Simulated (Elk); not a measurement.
TiGa: levels along high-symmetry lines

```
Ti Ga
1.0
     2.79596    0.00000    0.00000
     0.00000    2.79596    0.00000
     0.00000    0.00000    3.95289
Ti Ga
1 1
Cartesian
  1.3980 1.3980 1.9764
  0.0000 0.0000 0.0000
```

Atoms are numbered in the order listed.

Structure from Materials Project entry mp-2767 (possibly hypothetical), not relaxed further.

Spin polarisation is left out, and whether a magnetic state lies lower isn't shown here.

Theory: Elk 11.2.3 with local patches, DFT, PBE, all-electron APW+lo, Dirac cores, scalar-relativistic bands.

The runs use a Γ-centred 10×10×7 k mesh, Fermi–Dirac smearing of 0.0272 eV, R·Kmax = 8 on the mean sphere radius, lmax = 10, no spin polarisation; no run of a second program bears this one out, and levels, gaps and moments can depend on Elk's basis and start.

Points in fractions of the reciprocal vectors of this cell: Γ (0, 0, 0), X (0, 0.5, 0), M (0.5, 0.5, 0), Z (0, 0, 0.5), R (0, 0.5, 0.5), A (0.5, 0.5, 0.5). The path joins them by straight lines in the order Γ–X–M–Γ–Z–R–A–Z–X; legs that retrace an earlier one aren't tabulated. Energies are in eV from the Fermi level.

(1) Metal or insulator at this level of theory?

(2) Tabulate bands 9 to 15, counted from the lowest band of the run, along the path.

## Answers

(1) No gap opens: metallic or semimetallic.

(2) 
```tsv
k (1/Å)	point	band 9	band 10	band 11	band 12	band 13	band 14	band 15
0.00	Γ	-14.40	-10.31	-1.69	-0.91	-0.46	2.23	2.23
0.17		-14.41	-10.19	-1.60	-0.86	-0.58	2.24	2.40
0.35		-14.43	-9.83	-1.37	-0.88	-0.77	2.28	2.85
0.52		-14.43	-9.24	-1.23	-1.11	-0.87	2.33	2.45
0.69		-14.43	-8.42	-1.75	-1.57	-0.78	2.07	2.38
0.86		-14.42	-7.39	-3.12	-1.82	-0.56	1.79	2.43
1.04		-14.38	-6.22	-4.56	-1.95	-0.43	1.64	2.46
1.12	X	-14.38	-5.84	-4.97	-1.97	-0.42	1.62	2.46
1.22		-14.38	-5.82	-4.93	-1.94	-0.38	1.56	2.39
1.40		-14.38	-5.66	-4.62	-1.73	-0.06	1.15	1.96
1.59		-14.37	-5.34	-4.03	-1.34	0.50	0.55	1.35
1.78		-14.35	-4.90	-3.19	-0.82	-0.04	0.79	1.05
1.97		-14.30	-4.40	-2.19	-0.54	-0.29	0.38	1.07
2.15		-14.26	-4.03	-1.16	-0.86	0.08	0.16	0.43
2.25	M	-14.26	-3.97	-0.91	-0.91	0.13	0.13	0.21
2.34		-14.26	-4.03	-1.13	-0.89	0.09	0.15	0.42
2.53		-14.31	-4.61	-1.69	-0.71	-0.18	0.26	1.06
2.71		-14.38	-5.74	-1.60	-0.55	-0.45	0.49	1.38
2.90		-14.47	-7.00	-1.16	-0.86	-0.25	0.81	1.46
3.09		-14.50	-8.14	-1.02	-0.84	-0.27	1.18	1.57
3.28		-14.48	-9.07	-1.01	-0.95	-0.46	1.57	2.05
3.46		-14.44	-9.75	-1.30	-0.84	-0.69	1.91	2.69
3.65		-14.41	-10.17	-1.59	-0.85	-0.59	2.14	2.52
3.84	Γ	-14.40	-10.31	-1.69	-0.91	-0.46	2.23	2.23
4.01		-14.40	-10.19	-2.36	-0.90	-0.13	2.14	2.14
4.19		-14.40	-9.86	-3.53	-0.88	0.24	1.96	1.96
4.37		-14.40	-9.38	-4.67	-0.87	0.47	1.76	1.76
4.54		-14.40	-8.96	-5.45	-0.85	0.59	1.65	1.65
4.63	Z	-14.40	-8.89	-5.57	-0.85	0.60	1.63	1.63
4.72		-14.40	-8.87	-5.53	-0.83	0.62	1.58	1.64
4.89		-14.42	-8.70	-5.25	-0.69	0.72	1.18	1.71
5.06		-14.43	-8.36	-4.71	-0.48	0.44	0.93	1.85
5.24		-14.43	-7.85	-3.96	-0.59	-0.29	1.21	2.01
5.41		-14.42	-7.20	-3.06	-1.75	-0.26	1.48	2.09
5.58		-14.38	-6.50	-2.81	-2.12	-0.53	1.63	1.88
5.75	R	-14.36	-6.13	-3.32	-1.44	-0.96	1.67	1.81
5.93		-14.36	-6.03	-3.27	-1.54	-0.78	1.69	1.95
6.10		-14.36	-5.73	-3.15	-1.81	-0.23	1.76	2.29
6.27		-14.35	-5.24	-2.99	-2.15	0.63	1.87	2.36
6.45		-14.33	-4.55	-2.85	-2.48	1.70	2.01	2.09
6.62		-14.30	-3.70	-2.77	-2.73	0.89	2.05	2.96
6.79		-14.26	-2.89	-2.87	-2.73	-0.18	2.11	4.01
6.88	A	-14.26	-2.88	-2.73	-2.73	-0.38	2.12	4.23
6.97		-14.27	-2.95	-2.86	-2.70	-0.15	2.11	3.99
7.16		-14.31	-4.04	-2.73	-2.45	1.01	2.04	3.05
7.35		-14.39	-5.26	-2.59	-1.98	1.89	2.10	2.37
7.53		-14.43	-6.36	-2.75	-1.32	1.24	1.66	1.82
7.72		-14.47	-7.27	-3.37	-0.54	0.51	1.39	1.72
7.91		-14.48	-7.99	-4.19	-0.07	0.26	1.09	1.61
8.09		-14.44	-8.49	-4.92	-0.50	0.84	0.97	1.59
8.28		-14.41	-8.79	-5.40	-0.76	0.66	1.46	1.61
8.47	Z	-14.40	-8.89	-5.57	-0.85	0.60	1.63	1.63
8.65		-14.41	-8.92	-5.30	-0.80	0.61	1.52	1.68
8.83		-14.42	-8.94	-4.59	-0.67	0.46	1.42	1.81
9.02		-14.43	-8.83	-3.65	-0.58	-0.07	1.73	2.00
9.20		-14.43	-8.50	-2.73	-1.02	-0.38	2.15	2.35
9.38		-14.43	-7.93	-2.39	-1.73	-0.51	2.00	2.35
9.57		-14.41	-7.12	-3.40	-1.84	-0.51	1.76	2.42
9.75		-14.38	-6.14	-4.63	-1.95	-0.43	1.63	2.46
9.84	X	-14.38	-5.84	-4.97	-1.97	-0.42	1.62	2.46
```

Run time: the Elk run behind this (2 atoms in its input) took 42 s of wall time on one thread of Intel Xeon Platinum 8488C (Sapphire Rapids). Launch command: `OMP_NUM_THREADS=1 elk`. The host was shared with other jobs.
